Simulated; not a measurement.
## ZrMo₂: what symmetry allows forces and stress to be

```xyz
6
Lattice="0.0000 3.7031 3.7031 3.7031 0.0000 3.7031 3.7031 3.7031 0.0000" Properties=species:S:1:pos:R:3 pbc="T T T"
Zr    3.7031    3.7031    3.7031
Zr    5.5546    5.5546    5.5546
Mo    0.9672    0.9672    0.9672
Mo    0.9672    2.7358    2.7358
Mo    2.7358    2.7358    0.9672
Mo    2.7358    0.9672    2.7358
```

Level of theory: DFT PBE, scalar-relativistic, plane waves, PAW.

Cutoff 420 eV; k points 8×8×8 on the computed 6-atom cell (Γ-centred); Gaussian smearing, width 0.10 eV; no spin polarisation.

This distorted cell has space group F-43m, with 24 operations.

Without a calculation: in which directions can each atom feel a force?

A force must be left unchanged by every operation that keeps its atom in place, so it lies in the space that those operations leave fixed. Atoms that the group maps onto each other feel forces of one size.
```csv
atom,site symmetry,operations at the site,equivalent to atom,allowed force (Cartesian)
Zr1,-43m,24,1,none
Zr2,-43m,24,2,none
Mo3,.3m,6,3,"along (0.58, 0.58, 0.58)"
Mo4,.3m,6,3,"along (0.58, -0.58, -0.58)"
Mo5,.3m,6,3,"along (0.58, 0.58, -0.58)"
Mo6,.3m,6,3,"along (0.58, -0.58, 0.58)"
```

That leaves 1 independent force component of 18. A relaxation in this cell that keeps the symmetry moves the atoms in these directions alone.

And the stress tensor?

It must be invariant under the point group, which leaves 1 independent component: yz, xz, xy vanish; xx = yy, xx = zz, yy = zz.

Do the computed values obey this?

Yes. Forces (eV/Å):
```
Zr1  0.000  0.000  0.000
Zr2  0.000  0.000  0.000
Mo3 -2.084 -2.084 -2.084
Mo4 -2.084  2.084  2.084
Mo5  2.084  2.084 -2.084
Mo6  2.084 -2.084  2.084
```

Stress (GPa, compression positive, xx yy zz yz xz xy): 20.46 20.46 20.46 0.00 0.00 0.00. The program imposes the same operations on density, forces and stress, so this confirms the analysis and is no independent test of the calculation.

The PBE single point behind this (6 atoms in its input) took 24 s of wall time on one thread (processor not recorded). The program was a development build.
